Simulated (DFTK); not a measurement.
CrB2:

```
Cr B
1.0
     2.97000    0.00000    0.00000
    -1.48500    2.57210    0.00000
     0.00000    0.00000    3.07000
Cr B
1 2
Direct
  0.00000 0.00000 0.00000
  0.66667 0.33333 0.50000
  0.33333 0.66667 0.50000
```

Base run:

| Quantity | Value |
| --- | --- |
| Program | DFTK 0.8.2 |
| Functional | PBE |
| Potentials or basis | dojo.nc.sr.pbe.v0_5.stringent.upf (PBE) |
| Cutoff | 1633 eV |
| k mesh | 10 × 10 × 9 |
| Occupations | fermi-dirac, width 0.05 eV |
| Spin | collinear spin, ferromagnetic start |
| Starting moments | [3.0, 0.0, 0.0] μB |

Its results: band gap on the k mesh none (metal or under the smearing width); pressure -4.2 GPa; net moment 1.31 μB per cell; site moments Cr +1.34; B -0.01 μB.

The run is repeated on the same cell with these changes: potentials or basis from dojo.nc.sr.pbe.v0_5.stringent.upf (PBE) to dojo.nc.sr.pbe.v0_4_1.standard.upf (PBE); cutoff from 1633 eV to 1279 eV. What comes out?

Band gap on the k mesh none (metal or under the smearing width); pressure -1.7 GPa; net moment 1.57 μB per cell; site moments Cr +1.62; B -0.03 μB.

Caveats: a cell with one magnetic atom can't hold antiferromagnetic order, which such compounds often take.

Of two timed runs behind this (PBE single point; inputs of 3 atoms), the shorter took 4.1 min of wall time and the longer 6.2 min, on one thread of Intel Xeon 6975P-C (Granite Rapids). Launch command: `julia --threads=1 run.jl`. The hosts were shared with other jobs, which can slow a run.
